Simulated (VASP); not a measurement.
Runs of VASP 6.6.1 on Li3ClO. It takes space group Pm-3m (No. 221, cubic). Conventional cell: a = 3.908 Å, b = 3.908 Å, c = 3.908 Å, α = 90.00°, β = 90.00°, γ = 90.00°. Around Cl (site symmetry m-3m) lie 12 Li at 2.76 Å. O (site symmetry m-3m) is surrounded by 6 Li at 1.95 Å. Li (site symmetry 4/mmm) has 2 O at 1.95 Å as nearest neighbours. The cell comes from a database or a generator and needn't be the stable form of this composition.

```csv
level,potentials or basis,k mesh,grid for exact exchange (PRECFOCK),exchange at q = 0,share of exact exchange,screening parameter,gap on the mesh (eV)
r2SCAN-EpsX,"VASP PAW PBE potentials, release 64 (Cl, O, Li_sv)",4 × 4 × 4,Fast,truncated,0.3178,-,(b)
PBEsol,"VASP PAW PBE potentials, release 64 (Cl, O, Li_sv)",8 × 8 × 8,-,-,-,-,4.61
LDA,"VASP PAW LDA potentials, release 64 (Cl, O, Li_sv)",8 × 8 × 8,-,-,-,-,4.59
HSE06,"VASP PAW PBE potentials, release 64 (Cl, O, Li_sv)",4 × 4 × 4,Fast,-,-,0.2 1/A,6.31
r2SCAN,"VASP PAW PBE potentials, release 64 (Cl, O, Li_sv)",8 × 8 × 8,-,-,-,-,(a)
HSE03,"VASP PAW PBE potentials, release 64 (Cl, O, Li_sv)",4 × 4 × 4,Fast,-,-,-,6.04
PBE0,"VASP PAW PBE potentials, release 64 (Cl, O, Li_sv)",4 × 4 × 4,Fast,truncated,-,-,7.01
```

Alike in all rows: task band structure; no spin polarisation; cell as given; cutoff (eV) 520; smearing gaussian 0.02 eV.

Q: Fill in the values left out.

A: (a) 5.48; (b) 8.06.

Cost: 7 timed runs behind this (inputs of 5 atoms) took 62 s to 8 min of wall time each (median 4.1 min), on 2 to 4 MPI ranks of Intel Xeon Platinum 8259CL (Skylake/Cascade Lake) or Intel Xeon Platinum 8488C (Sapphire Rapids). Of these: PBEsol band structure, 62 s on 2 MPI ranks; r2SCAN-EpsX band structure, 8 min on 4 MPI ranks. Each time covers all that its run computed. The hosts were shared with other jobs, which can slow a run.
